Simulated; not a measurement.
**YTl: biaxial strain in the a-b plane**

One table from this session's results is given with a row withheld; the runs are named, their logs left out.

Computed with an electronic-structure code (DFT PBEsol, scalar-relativistic, plane waves, PAW, unless a step's input says otherwise).

2 further runs of the same task are left out: 2 set aside as unsound or not needed.

## The system as given

Symmetry: Pm-3m, No. 221, cubic system. The conventional cell has a = 3.736 Å, b = 3.736 Å, c = 3.736 Å, α = 90.00°, β = 90.00°, γ = 90.00°. Y (site symmetry m-3m) has 8 Tl at 3.24 Å in its first shell of neighbours. Tl (site symmetry m-3m) has 8 Y at 3.24 Å in its first shell of neighbours.

Structure file:

```xyz
2
Lattice="3.7358 0.0000 0.0000 0.0000 3.7358 0.0000 0.0000 0.0000 3.7358" Properties=species:S:1:pos:R:3 pbc="T T T"
Y     1.8679    1.8679    1.8679
Tl    0.0000    0.0000    0.0000
```

It is the result of an earlier relaxation at this level (volume 26.07 Å³/atom; gap on the mesh: none (metal)).

The unstrained cell was computed beforehand with the same settings: E(σ→0) = -15091.6741 eV for 2 atoms, gap none (metal).

The first run:

Contents of input.yaml:

```yaml
crystal:
  lattice:
    - [3.6611112939, 0.0, 0.0]
    - [0.0, 3.6611112939, 0.0]
    - [0.0, 0.0, 3.7806577851]
  atoms:
    - { symbol: "Y", position: [0.5, 0.5, 0.5] }
    - { symbol: Tl, position: [0.0, 0.0, 0.0] }
basis:
  ecutwfc: 420
kpoints:
  mp_grid: { grid: [14, 14, 14] }
hamiltonian:
  xc: pbesol
scf:
  occupations: { method: gaussian, width: 0.1 }
output:
  forces: true
  stress: true
  eigenvalues: true
  write_density: true
  write_potential: true
  elf: true
  volumetric_format: npy
relax:
  adjacent_minimum: "off"
  f_tol: 0.008
  max_steps: 40
  cell: { stress_tol: 0.015, fix: [a, b, gamma] }
```

Command:

```sh
$ dft run input.yaml --threads 1 --pin off --max-ram 2560MiB --backend cpu --events-out ev --progress --plain --runs-dir out
```

Among the steps run: At -2.0 %; At +2.0 %; The cell strained by -4.0 %; Strain +4.0 %; At -6.0 %; The cell strained by +6.0 %.

One table of the session follows, with a row left open; its other results are not shown here.

It belongs to the step «Energy and stress against strain (a metal throughout)». Lengths are those of the vectors of the cell that was run; stresses in GPa:

```
strain (%)  ΔE (meV/atom)  a (Å)  b (Å)  c (Å)
      -6.0            0.6  3.512  3.512  4.199
      -4.0            0.9  3.586  3.586  4.059
      -2.0            1.0  3.661  3.661  3.874
      +0.0            0.0  3.736  3.736  3.736
      +2.0            2.9  3.811  3.811  3.626
      +4.0              ?      ?      ?      ?
      +6.0           31.4  3.960  3.960  3.477
```

Q: Estimate the row for strain (%) = +4.0 from the others.

Worked estimate for «ΔE (meV/atom)». A straight line through the neighbours (2.0, 2.9) and (6.0, 31.4) gives 2.9 + (31.4 − 2.9) × (4.0 − 2.0) / (6.0 − 2.0) = 17.1; a parabola fitted to 3 rows on both sides gives 13.4.

The run gave: ΔE (meV/atom): 12.7; a (Å): 3.885; b (Å): 3.885; c (Å): 3.545. In «ΔE (meV/atom)» the line misses by +4.4 and the parabola by +0.7.

ΔE is over the unstrained cell. Stress in GPa, positive in compression, on the Cartesian axes of the input. 

Wall time of the runs with 2 atoms in the input: PBEsol single point, 5.5 s; PBEsol cell relaxation (7 runs), 18 to 79 s each. They ran on one thread of Arm Neoverse V1. Each time covers all that its run computed. The hosts were shared, so the times are rough. The program was a development build.
